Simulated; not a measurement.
## Bi: the effect of functional

The system is Bi.

```
CELL_PARAMETERS angstrom
3.30189 0.00000 0.00000
0.00000 3.28483 0.00000
-0.08203 0.00000 6.57027
ATOMIC_POSITIONS crystal
Bi 0.54425 0.00000 0.74958
Bi 0.45575 0.00000 0.25042
```

This isn't the form of Bi at room conditions, which is rhombohedral.

The cell isn't the ideal one: volume scaled by 1.06.

Alike in all runs:

* Program: an electronic-structure code
* Task: single point
* Potentials or basis: all-electron LAPW, scalar-relativistic
* Cutoff: 179 eV (chosen from the basis error)
* Basis error allowed: 0.001 eV/atom
* k mesh: 8 × 8 × 4
* Occupations: fermi-dirac, width 0.05 eV
* Spin: no spin polarisation

| functional | pressure (GPa) | largest force (eV/Å) |
| --- | --- | --- |
| LDA | ? | ? |
| PBEsol | -3.1 | 0.02 |
| r2SCAN | -1.7 | 0.04 |

Problem. What does the run with functional LDA give?

Solution. Pressure -4.2 GPa; largest force 0.03 eV/Å.

Runs at the PBE level aren't shown here.

Wall-clock times with 2 atoms in the input: LDA single point, 21 s; PBEsol single point, 22 s; r2SCAN single point, 25 s. They ran on one thread of Intel Xeon Platinum 8488C (Sapphire Rapids). Each time covers all that its run computed. The hosts were shared, and the program was a development build.
